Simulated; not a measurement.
**CdF2: the effect of functional**

Crystal: CdF2.

```
CELL_PARAMETERS angstrom
0.00000 2.63900 2.63900
2.63900 0.00000 2.63900
2.63900 2.63900 0.00000
ATOMIC_POSITIONS crystal
Cd 0.00000 0.00000 0.00000
F 0.75000 0.75000 0.75000
F 0.25000 0.25000 0.25000
```

The cell isn't the ideal one: volume scaled by 0.94.

Alike in all runs:

| Item | Value |
| --- | --- |
| Program | unnamed code |
| Task | single point |
| Potentials or basis | all-electron LAPW, scalar-relativistic |
| Basis error allowed | 0.002 eV/atom |
| k mesh | 9 × 9 × 9 |
| Occupations | fermi-dirac, width 0.05 eV |
| Spin | no spin polarisation |

| functional | cutoff | gap on the mesh (eV) | pressure (GPa) |
| --- | --- | --- | --- |
| LDA | 306 eV (chosen from the basis error) | 3.04 | 1.5 |
| PBEsol | 306 eV (chosen from the basis error) | 3.17 | 7.5 |
| r2SCAN | 307 eV (chosen from the basis error) | ? | ? |

Problem. What does the run with functional r2SCAN give?

Solution. gap on the mesh 4.06 eV; pressure 8.1 GPa.

Caveats: an odd mesh through Γ misses points on the zone boundary, where band edges often lie.

Wall times with 3 atoms in the input: LDA single point, 6.6 s; PBEsol single point, 6.7 s; r2SCAN single point, 8 s. They ran on 2 threads of Arm Neoverse V1. The times give a sense of scale, and aren't a controlled comparison. The hosts were shared, so the times are rough. The program was a development build.
